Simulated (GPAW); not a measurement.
# HfCuSi2 (P4/nmm) in GPAW: a series of runs, part 2 of 2

GPAW 26.7.0. Earlier steps stand in the parts before.

## 3. Single point, TB-mBJ

run.py reads:

```python
from ase import Atoms
from ase.dft.bandgap import bandgap
from ase.io import write
from gpaw import GPAW, PW

atoms = Atoms(['Hf', 'Hf', 'Cu', 'Cu', 'Si', 'Si', 'Si', 'Si'],
              cell=[[3.66137595, 0.0, 0.0],
                    [0.0, 3.66137595, 0.0],
                    [0.0, 0.0, 8.96352592]],
              scaled_positions=[[0.5, 0.0, 0.73414502],
                                [0.0, 0.5, 0.26585498],
                                [0.5, 0.5, 0.0],
                                [0.0, 0.0, 0.0],
                                [0.0, 0.5, 0.82982021],
                                [0.5, 0.0, 0.17017979],
                                [0.0, 0.0, 0.5],
                                [0.5, 0.5, 0.5]],
              pbc=True)

calc = GPAW(mode=PW(600),
            xc='TB09',
            kpts={'size': (6, 6, 2), 'gamma': True},
            occupations={'name': 'fermi-dirac', 'width': 0.05},
            nbands=57,
            convergence={'density': 1e-05, 'energy': 1e-05},
            eigensolver='cg',
            maxiter=150,
            txt='gpaw.txt')
atoms.calc = calc
energy = atoms.get_potential_energy()
calc.write('gs.gpw')
write('result.traj', atoms)
print('Fermi level:', round(calc.get_fermi_level(), 4), 'eV')
print(f'Gap: {bandgap(calc)[0]:.4f} eV, direct: {bandgap(calc, direct=True)[0]:.4f} eV')
```

Potentials or basis: GPAW PAW data sets for LDA (gpaw-data 1.2.1), pw.

On the command line:

```
OMP_NUM_THREADS=1 python run.py
```

gpaw.txt:

```text
___ ___ ___ _ _ _
 |   |   |_  | | | |
 | | | | | . | | | |
 |__ |  _|___|_____|  26.7.0
 |___|_|

Input parameters:
  convergence: {density: 1e-05,
                energy: 1e-05}
  eigensolver: cg
  kpts: {gamma: True,
         size: (6, 6, 2)}
  maxiter: 150
  mode: {ecut: 600.0,
         name: pw}
  nbands: 57
  occupations: {name: fermi-dirac,
                width: 0.05}
  xc: TB09

System changes: positions, numbers, cell, pbc, initial_charges, initial_magmoms

Initialize ...

species:
  Hf:
    name:    Hafnium
    Z:       72.0
    valence: 12
    core:    60
    charge:  0.0  # [|e|]
    compensation charges:
      type: gauss
      rc: 0.41  # [Å]
      lmax: 2
    cutoffs:
      filter: 2.36  # [Å]
      core: 4.02  # [Å]
    projectors
    | kind |    occ | energy [eV] | rcut [Å] |
    |------|--------|-------------|----------|
    |   5s |  2.000 |     -66.988 |    1.397 |
    |   6s |  2.000 |      -5.250 |    1.397 |
    |   5p |  6.000 |     -35.740 |    1.307 |
    |   6p |  0.000 |      -1.470 |    1.307 |
    |   5d |  2.000 |      -2.880 |    1.334 |
    |    d |        |      24.331 |    1.334 |

    Using partial waves for Hf as LCAO basis

  Cu:
    name:    Copper
    Z:       29.0
    valence: 11
    core:    18
    charge:  0.0  # [|e|]
    compensation charges:
      type: gauss
      rc: 0.33  # [Å]
      lmax: 2
    cutoffs:
      filter: 2.06  # [Å]
      core: 2.43  # [Å]
    projectors
    | kind |    occ | energy [eV] | rcut [Å] |
    |------|--------|-------------|----------|
    |   4s |  1.000 |      -4.857 |    1.164 |
    |   4p |  0.000 |      -0.783 |    1.164 |
    |   3d | 10.000 |      -5.324 |    1.058 |
    |    s |        |      22.354 |    1.164 |
    |    p |        |      26.429 |    1.164 |
    |    d |        |      21.887 |    1.058 |

    Using partial waves for Cu as LCAO basis

  Si:
    name:    Silicon
    Z:       14.0
    valence: 4
    core:    10
    charge:  0.0  # [|e|]
    compensation charges:
      type: gauss
      rc: 0.33  # [Å]
      lmax: 2
    cutoffs:
      filter: 1.86  # [Å]
      core: 2.06  # [Å]
    projectors
    | kind |    occ | energy [eV] | rcut [Å] |
    |------|--------|-------------|----------|
    |   3s |  2.000 |     -10.878 |    1.058 |
    |   3p |  2.000 |      -4.162 |    1.058 |
    |    s |        |      16.334 |    1.058 |
    |    p |        |      23.049 |    1.058 |
    |    d |        |       0.000 |    1.058 |

    Using partial waves for Si as LCAO basis

Reference energy: -940619.703803  # eV

Spin-paired calculation

Convergence criteria:
 Maximum [total energy] change in last 3 cyles: 1e-05 eV / valence electron
 Maximum integral of absolute [dens]ity change: 1e-05 electrons / valence electron
 Maximum integral of absolute [eigenst]ate change: 4e-08 eV^2 / valence electron
 Maximum number of scf [iter]ations: 150
 (Square brackets indicate name in SCF output, whereas a 'c' in
 the SCF output indicates the quantity has converged.)

Symmetries present (total): 8

  ( 1  0  0)  ( 1  0  0)  ( 0  1  0)  ( 0  1  0)  ( 0 -1  0)  ( 0 -1  0)
  ( 0  1  0)  ( 0 -1  0)  ( 1  0  0)  (-1  0  0)  ( 1  0  0)  (-1  0  0)
  ( 0  0  1)  ( 0  0  1)  ( 0  0 -1)  ( 0  0 -1)  ( 0  0 -1)  ( 0  0 -1)

  (-1  0  0)  (-1  0  0)
  ( 0  1  0)  ( 0 -1  0)
  ( 0  0  1)  ( 0  0  1)

72 k-points: 6 x 6 x 2 Monkhorst-Pack grid + [1/12,1/12,1/4]
20 k-points in the irreducible part of the Brillouin zone
       k-points in crystal coordinates                weights
   0:     0.00000000    0.00000000    0.00000000          1/72
   1:     0.00000000    0.00000000    0.50000000          1/72
   2:     0.16666667    0.00000000    0.00000000          4/72
   3:     0.16666667    0.00000000    0.50000000          4/72
   4:     0.16666667    0.16666667    0.00000000          4/72
   5:     0.16666667    0.16666667    0.50000000          4/72
   6:     0.33333333    0.00000000    0.00000000          4/72
   7:     0.33333333    0.00000000    0.50000000          4/72
   8:     0.33333333    0.16666667    0.00000000          8/72
   9:     0.33333333    0.16666667    0.50000000          8/72
          ...
  19:     0.50000000    0.50000000    0.50000000          1/72

Wave functions: Plane wave expansion
  Cutoff energy: 600.000 eV
  Number of coefficients (min, max): 3976, 4068
  Pulay-stress correction: 0.000000 eV/Ang^3 (de/decut=0.000000)
  Using FFTW library
  ScaLapack parameters: grid=1x1, blocksize=None
  Wavefunction extrapolation:
    Improved wavefunction reuse through dual PAW basis

Occupation numbers: Fermi-Dirac:
  width: 0.0500  # eV

Eigensolver
   CG(niter=4, rtol=3.0e-01)

Densities:
  Coarse grid: 21*21*54 grid
  Fine grid: 42*42*108 grid
  Total Charge: 0.000000

Density mixing:
  Method: separate
  Backend: msr1
  Linear mixing parameter: 0.05
  old densities: 10
  Width of damping distribution: 1.1
  Damping of long wavelength oscillations: 20

Hamiltonian:
  XC and Coulomb potentials evaluated on a 42*42*108 grid
  Using the TB09 Exchange-Correlation functional
  External potential:
    NoExternalPotential

XC parameters: TB09 with 2 nearest neighbor stencil

Number of atoms: 8
Number of atomic orbitals: 60
Number of bands in calculation: 57
Number of valence electrons: 62
Bands to converge: occupied

... initialized

Initializing position-dependent things.

Density initialized from atomic densities
Creating initial wave functions:
  57 bands from LCAO basis set

   .--------.
  /|        |
 * |        |
 |Si        |
 | |        |
 | | Hf     |
 | |  Si    |
 Si|        |
 | |        |
 |Hf        |
 | |        |
 | .-Si-----.
 |/   Cu   /
 Cu-------*

Atomic positions and initial magnetic moments

Positions:
   0 Hf     1.830688    0.000000    6.580528    ( 0.0000,  0.0000,  0.0000)
   1 Hf     0.000000    1.830688    2.382998    ( 0.0000,  0.0000,  0.0000)
   2 Cu     1.830688    1.830688    0.000000    ( 0.0000,  0.0000,  0.0000)
   3 Cu     0.000000    0.000000    0.000000    ( 0.0000,  0.0000,  0.0000)
   4 Si     0.000000    1.830688    7.438115    ( 0.0000,  0.0000,  0.0000)
   5 Si     1.830688    0.000000    1.525411    ( 0.0000,  0.0000,  0.0000)
   6 Si     0.000000    0.000000    4.481763    ( 0.0000,  0.0000,  0.0000)
   7 Si     1.830688    1.830688    4.481763    ( 0.0000,  0.0000,  0.0000)

Unit cell:
           periodic     x           y           z      points  spacing
  1. axis:    yes    3.661376    0.000000    0.000000    21     0.1744
  2. axis:    yes    0.000000    3.661376    0.000000    21     0.1744
  3. axis:    yes    0.000000    0.000000    8.963526    54     0.1660

  Lengths:   3.661376   3.661376   8.963526
  Angles:   90.000000  90.000000  90.000000

Effective grid spacing dv^(1/3) = 0.1715

iter:   1 21873.749121
iter:   2 21894.189019   +2.35  -0.84
iter:   3 21895.027807   +0.93  -1.18
iter:   4 21895.352868   +0.06  -1.29
iter:   5 21896.861895   -0.83  -1.32
iter:   6 21900.293227   -0.87  -1.41
iter:   7 21904.257991   -0.82  -1.61
iter:   8 21906.474705   -1.63  -1.87
iter:   9 21907.421147   -1.82  -2.06
iter:  10 21908.859656   -1.44  -2.15
iter:  11 21908.840249   -2.63  -2.40
iter:  12 21909.654180   -1.73  -2.45
iter:  13 21909.630605   -2.45  -2.63
iter:  14 21910.134844   -2.12  -2.65
iter:  15 21910.103593   -2.00  -3.08
iter:  16 21910.120521   -1.86  -2.94
iter:  17 21910.219178   -2.26  -3.31
iter:  18 21910.250386   -3.36  -3.45
iter:  19 21910.248059   -4.28  -3.79
iter:  20 21910.248785   -5.03  -3.65
iter:  21 21910.257333   -4.67  -3.78
iter:  22 21910.257724   -5.34  -3.86
iter:  23 21910.260337   -5.06  -4.04
iter:  24 21910.256269   -5.57  -4.19
iter:  25 21910.253780   -5.82  -4.37
iter:  26 21910.252828   -5.62  -4.30
iter:  27 21910.249892   -5.00  -4.22
iter:  28 21910.250351   -5.32  -4.14
iter:  29 21910.249282   -6.15  -4.25
iter:  30 21910.248989   -6.08  -4.46
iter:  31 21910.248410   -6.38  -4.86
iter:  32 21910.247975   -7.21  -4.82
iter:  33 21910.248803   -8.18c -5.50c
iter:  34 21910.248786   -8.33c -5.68c
iter:  35 21910.248834c  -8.15c -5.69c

Converged after 35 iterations.

Dipole moment: (-0.000000, -0.000000, -0.000000) |e|*Ang

Energy contributions relative to reference atoms: (reference = -940619.703803)

Kinetic:        +35.601459
Potential:      -29.143921
External:        +0.000000
XC:            +21905.841271
Entropy (-ST):   -0.041975
Local:           -2.028988
SIC:             +0.000000
--------------------------
Free energy:   +21910.227847
Extrapolated:  +21910.248834

Showing only first 2 kpts
 Kpt  Band  Eigenvalues  Occupancy
  0    29      8.66277    2.00000
  0    30     10.71390    0.00000
  0    31     10.71390    0.00000
  0    32     10.90845    0.00000

  1    29      8.23995    2.00000
  1    30     10.75786    0.00000
  1    31     11.09292    0.00000
  1    32     11.09292    0.00000

Fermi level: 9.40821

No gap
No difference between direct/indirect transitions
Writing to gs.gpw (mode='')
```

Run time: 7.5 min. Hardware: 1 thread of Arm Neoverse V2, shared host; peak memory 0.52 GiB.

What came out:

- Band gap on the k mesh: none (metal or under the smearing width)

Caveat: a model potential gives levels but no total energy.
